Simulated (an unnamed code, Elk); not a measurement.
**Density of states of HgPt**

```cif
data_structure
_symmetry_space_group_name_H-M 'P4/mmm'
_symmetry_Int_Tables_number 123
_cell_length_a 2.9710
_cell_length_b 2.9710
_cell_length_c 3.8250
_cell_angle_alpha 90.000
_cell_angle_beta 90.000
_cell_angle_gamma 90.000
_cell_volume 33.76
loop_
_atom_site_label
_atom_site_type_symbol
_atom_site_symmetry_multiplicity
_atom_site_Wyckoff_symbol
_atom_site_fract_x
_atom_site_fract_y
_atom_site_fract_z
_atom_site_occupancy
Hg1 Hg 1 a 0.00000 0.00000 0.00000 1
Pt1 Pt 1 d 0.50000 0.50000 0.50000 1
```

The runs use the primitive cell with vectors (2.971, 0.000, 0.000), (0.000, 2.971, 0.000), (0.000, 0.000, 3.825) Å, to which the k mesh refers.

The geometry is COD entry 1523215, unchecked; take it as a test cell.

No spin–orbit coupling, which matters for the heavy atoms here.

All numbers below come from DFT, PBE, all-electron APW+lo, Dirac cores, scalar-relativistic bands (Elk 11.2.3 with local patches).

Numerical set-up: a Γ-centred 11×11×9 k mesh, Fermi–Dirac smearing of 0.0544 eV, R·Kmax = 8 on the mean sphere radius, lmax = 10, no spin polarisation; the unnamed code's LAPW agrees with Elk's plain run of this crystal in finding no gap (where the two part, Elk's levels and gaps are left out).

States per eV and cell, averaged over 0.4 eV, from -9.8 to 5.9 eV, with energies (bin centres) from the Fermi level; empty bins are left out. The partial columns, the largest 5 alone, are parts inside the muffin-tin spheres by angular momentum, or the part between the spheres (interstitial), summed over atoms of an element.

```csv
E (eV),total,Hg d,Pt d,interstitial,Hg s,Pt s
-9.7,0.20,0.01,0.00,0.09,0.06,0.03
-9.3,0.35,0.06,0.01,0.14,0.09,0.04
-8.9,1.38,0.71,0.05,0.35,0.15,0.08
-8.5,3.68,2.44,0.16,0.70,0.17,0.15
-8.1,4.72,3.46,0.24,0.74,0.09,0.11
-7.7,4.64,3.57,0.25,0.63,0.07,0.04
-7.4,5.02,4.08,0.23,0.55,0.07,0.02
-7.0,4.87,4.04,0.19,0.46,0.09,0.01
-6.6,2.36,1.80,0.10,0.28,0.12,0.02
-6.2,0.95,0.55,0.07,0.17,0.09,0.02
-5.8,0.68,0.29,0.08,0.16,0.07,0.03
-5.4,0.60,0.18,0.10,0.16,0.07,0.03
-5.0,0.73,0.20,0.18,0.18,0.08,0.04
-4.7,0.93,0.22,0.31,0.22,0.08,0.03
-4.3,1.29,0.18,0.65,0.29,0.04,0.04
-3.9,2.49,0.25,1.51,0.50,0.04,0.06
-3.5,2.76,0.24,1.78,0.52,0.03,0.04
-3.1,2.69,0.23,1.76,0.48,0.03,0.03
-2.7,2.73,0.25,1.83,0.45,0.03,0.02
-2.3,2.55,0.18,1.85,0.37,0.01,0.02
-2.0,2.81,0.15,2.23,0.31,0.01,0.02
-1.6,3.67,0.27,2.94,0.34,0.02,0.03
-1.2,2.60,0.21,2.04,0.24,0.02,0.03
-0.8,1.07,0.08,0.74,0.14,0.02,0.03
-0.4,0.70,0.06,0.42,0.12,0.02,0.03
0.0,0.53,0.05,0.27,0.11,0.02,0.03
0.4,0.46,0.04,0.21,0.10,0.02,0.03
0.7,0.65,0.04,0.32,0.14,0.03,0.04
1.1,0.82,0.04,0.38,0.18,0.05,0.06
1.5,0.76,0.04,0.29,0.18,0.09,0.06
1.9,0.68,0.04,0.21,0.17,0.10,0.06
2.3,0.58,0.03,0.16,0.15,0.07,0.07
2.7,0.59,0.03,0.14,0.15,0.10,0.08
3.1,0.58,0.03,0.14,0.15,0.11,0.08
3.4,0.54,0.03,0.12,0.14,0.09,0.07
3.8,0.61,0.04,0.12,0.18,0.09,0.07
4.2,0.70,0.04,0.12,0.22,0.10,0.07
4.6,0.76,0.05,0.12,0.24,0.10,0.07
5.0,0.76,0.05,0.11,0.25,0.09,0.08
5.4,0.70,0.04,0.09,0.24,0.07,0.09
5.8,0.65,0.04,0.08,0.22,0.07,0.10
```

Problem. Which of the resolved shells contributes most within 0.3 eV of the Fermi level?

Solution. Pt d, with 50 % of all states there; Hg d follows with 9 %.

Problem. Where is the centre of the filled Hg d states between -15 eV and the top of the filled states?

Solution. -7.04 eV from the Fermi level.

Wall-clock times with 2 atoms in the input: unnamed code, 2 min on one thread (processor not recorded). Each time covers all that its run computed. Some hosts were shared, so the times are rough. The unnamed code was a development build.
